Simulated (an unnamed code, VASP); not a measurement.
**TaN in VASP and in the unnamed code**

```
Ta N
1.0
     2.92177    0.00000    0.00000
    -1.46088    2.53033    0.00000
     0.00000    0.00000    5.91652
Ta N
2 2
Direct
  0.00000 0.00000 0.50000
  0.00000 0.00000 0.00000
  0.33333 0.66667 0.25000
  0.66667 0.33333 0.75000
```

The cell comes from a database or a generator and needn't be the stable form of this composition.

Alike in both runs: task relaxation of cell and atoms; functional PBE; k mesh 10 × 10 × 5; occupations fermi-dirac, width 0.05 eV; no spin polarisation.

|  | VASP | unnamed code |
| --- | --- | --- |
| version | VASP 6.6.1 | unnamed code |
| potentials or method | VASP PAW PBE potentials, release 64 (Ta_pv, N_h) | unnamed-code PAW |
| plane-wave cutoff (eV) | 980 | 420 |
| valence electrons in the cell | 32 | 36 |

```tsv
	VASP	unnamed code	unnamed code less VASP
gap on the k mesh at the Fermi level, each at its own relaxed structure (eV)	none	none	-
relaxed volume (Å³/atom)	10.92	10.90	-0.024
relaxed cell length with the largest relative difference (Å)	2.921	2.918	-0.0024
```

A gap of «none» marks a metal or a gap that the smearing closes. The two sets of potentials don't hold the same shells in valence.

Caveats: the plane-wave basis is chosen anew once the cell has moved, so the energies of steps on either side of that aren't comparable (unnamed code); the pressure holds a Pulay correction of +0.4 GPa for the finite cutoff (unnamed code). Spin-orbit coupling is left out, which matters for the levels of Ta.

Cost of the runs:

|  | VASP | unnamed code |
| --- | --- | --- |
| wall time | not given | 6.2 s |
| run on | 1 core | 1 thread |
| processor | Intel Xeon 6975P-C (Granite Rapids) | Intel Xeon at 2.3 GHz |
| launch command | `mpirun -np 1 vasp_std > vasp.out` | `dft run input.yaml --threads 1 --pin off --max-ram 3584MiB --backend cpu --events-out ev --progress --plain --runs-dir out` |

Each run was timed once on a host shared with other jobs, which can slow it. The unnamed code's time covers its whole relaxation, of 4 steps. The unnamed code was a development build.
